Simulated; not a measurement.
## Does relaxation matter for the field gradients of LuPO₄?

Start: a COD entry, taken as it stands.

```cif
data_LuPO4
_symmetry_space_group_name_H-M 'I4_1/amd:1'
_symmetry_Int_Tables_number 141
_cell_length_a 6.7920
_cell_length_b 6.7920
_cell_length_c 5.9550
_cell_angle_alpha 90.000
_cell_angle_beta 90.000
_cell_angle_gamma 90.000
loop_
_atom_site_label
_atom_site_type_symbol
_atom_site_symmetry_multiplicity
_atom_site_Wyckoff_symbol
_atom_site_fract_x
_atom_site_fract_y
_atom_site_fract_z
Lu Lu 4 a 0.0000 0.5000 0.2500
P P 4 b 0.0000 0.0000 0.5000
O O 16 h 0.0000 0.1760 0.3389
```

One atom of each set is listed; the run and its k-mesh use a cell of 12 atoms with edges of 5.65, 5.65, 5.65 Å.

Method: Kohn–Sham DFT, PBE, plane waves and PAW, scalar-relativistic, 420 eV cutoff, Γ-centred 5×5×5 k-points, Fermi–Dirac smearing 0.02 eV.

The largest force at the start is 0.91 eV/Å. Relaxing the ions at fixed cell moves them by 0.015 Å at most (atom 8, O) and 0.012 Å rms. End positions:

Lu (0.0000, 0.5000, 0.2500)
P (0.0000, 0.0000, 0.5000)
O (0.0000, 0.1777, 0.3372)

| site | moved (Å) | first shell before | first shell after | V_zz before (10²¹ V/m²) | η before |
| --- | --- | --- | --- | --- | --- |
| Lu | 0.000 | 8 O at 2.26–2.35 Å | 8 O at 2.25–2.34 Å | -4.28 | 0.00 |
| P | 0.000 | 4 O at 1.53 Å | 4 O at 1.55 Å | -0.65 | 0.00 |
| O | 0.015 | 1 P at 1.53 Å, 2 Lu at 2.26–2.35 Å | 1 P at 1.55 Å, 2 Lu at 2.25–2.34 Å | 8.77 | 0.22 |

Question: How do the gradients change?

Answer: 

```csv
site,V_zz after,η after,change of V_zz
Lu,-2.85,0.00,+1.43
P,-0.58,0.00,+0.07
O,9.19,0.22,+0.42
```

The largest change of V_zz is on Lu, from -4.28 to -2.85. In per cent, |V_zz| changes by -34 on Lu, -10 on P, +5 on O (all sites that start above 0.5).

Without spin–orbit coupling the gradients at and beside Lu can be off by some per cent, at some sites by more.
Before: At this cell the PBE pressure is 8 GPa, so with PBE the cell would grow if it were relaxed.
After: At this cell the PBE pressure is 5 GPa, so with PBE the cell would grow if it were relaxed.

Cost: of two timed runs behind this (inputs of 12 atoms), the shorter needed 18 s of wall time and the longer 33 s, on one thread of Arm Neoverse V2. Launch command: `dft run input.yaml --threads 1 --pin off --max-ram 2560MiB --backend cpu --events-out ev --progress --plain --runs-dir out`. The hosts were shared with other jobs. The program was a development build.
